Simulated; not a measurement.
Input of a run:

input.yaml

```yaml
crystal:
  lattice:
    - [2.9164117219, 0.0, 0.0]
    - [-1.4582058609, 2.525686639, 0.0]
    - [0.0, 0.0, 3.90110873]
  atoms:
    - { symbol: W, position: [0.645377, 0.333478, 0.498627] }
    - { symbol: "N", position: [-0.001309, -0.005173, 0.185407] }
    - { symbol: "N", position: [0.007077, 0.017483, 0.823693] }
hamiltonian:
  xc: pbe
  pseudopotentials: { kind: paw }
kpoints:
  mp_grid: { grid: [10, 10, 7] }
scf:
  occupations: { method: fermi_dirac, width: 0.05 }
output:
  forces: true
  stress: true
  eigenvalues: true
```

Potentials or basis: built-in PAW.

Command:

```sh
$ dft run input.yaml --threads 2 --pin off --max-ram 5120MiB --backend cpu --events-out ev --progress --plain --runs-dir out
```

(1) Predict the pressure.

(2) Estimate the band gap on the k mesh.

(3) Predict the largest force.

Answers

(1) 4.1 GPa.

(2) 1.19 eV, indirect (least direct gap 1.36 eV).

(3) 2.043 eV/Å.

Caveat: odd divisions of the mesh miss points on the zone boundary, where band edges often lie, so the gap on the mesh can be too wide; the pressure holds a Pulay correction of +0.7 GPa for the finite cutoff; spin-orbit coupling is left out, which moves the levels of the heavy elements.

Time and hardware: the PBE single point behind this (3 atoms in its input) took 6.1 s on 2 threads of Arm Neoverse V2, with a peak memory of 0.44 GiB. The host was shared, so the time is rough. The program was a development build.
